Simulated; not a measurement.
# Ca3GeN: convergence with k mesh

The system is Ca3GeN.

```
CELL_PARAMETERS angstrom
4.75730 0.00000 0.00000
0.00000 4.75730 0.00000
0.00000 0.00000 4.75730
ATOMIC_POSITIONS crystal
Ge 0.00000 0.00000 0.00000
Ca 0.50000 0.50000 0.00000
Ca 0.50000 0.00000 0.50000
Ca 0.00000 0.50000 0.50000
N 0.50000 0.50000 0.50000
```

```yaml
Program: an electronic-structure code
Task: convergence study
Functional: r2SCAN
Potentials_or_basis: built-in PAW
Cutoff: "500 eV (not typed: the program's choice for these potentials)"
k_mesh: 2 × 2 × 2
Occupations: gaussian, width 0.1 eV
Spin: no spin polarisation
```

These are the settings of the first run; the series varies k mesh, with any setting tied to it.

Hardware: 2 threads of Arm Neoverse V1, with other jobs on the host.

Question: The values tried are 2 × 2 × 2, 3 × 3 × 3, 4 × 4 × 4, 5 × 5 × 5, 7 × 7 × 7, 8 × 8 × 8, 9 × 9 × 9, loosest first. From which on does the energy stay within 1 meV/atom of the tightest run that finished?

Answer: From 7 × 7 × 7 on.

```
   k mesh  energy less the tightest run, at zero smearing (meV/atom)  pressure (GPa)  SCF cycles  CPU time (s)  peak memory (GiB)
2 × 2 × 2                                                      46.13            1.24           8           4.2               0.52
3 × 3 × 3                                                     -11.96            1.15           9           4.5               0.52
4 × 4 × 4                                                     -12.17            1.36           9           7.3               0.56
5 × 5 × 5                                                      -2.81            1.44           8             7               0.55
7 × 7 × 7                                                       0.93            1.39           9            12               0.59
8 × 8 × 8                                                       0.48            1.37           9            20               0.61
9 × 9 × 9                                                       0.00            1.35           9            20               0.61
```

Against the tightest run, the pressure stays within 0.1 GPa from 4 × 4 × 4 on. Meshes of other sizes hit other points, so gaps and Fermi surfaces needn't settle smoothly. The tightest run that finished is the yardstick and may itself not be fully converged.

Caveat, for the tightest run too: the PAW data sets come from PBE, with cores solved anew for the run's functional, which leaves a small shift of forces and pressure.
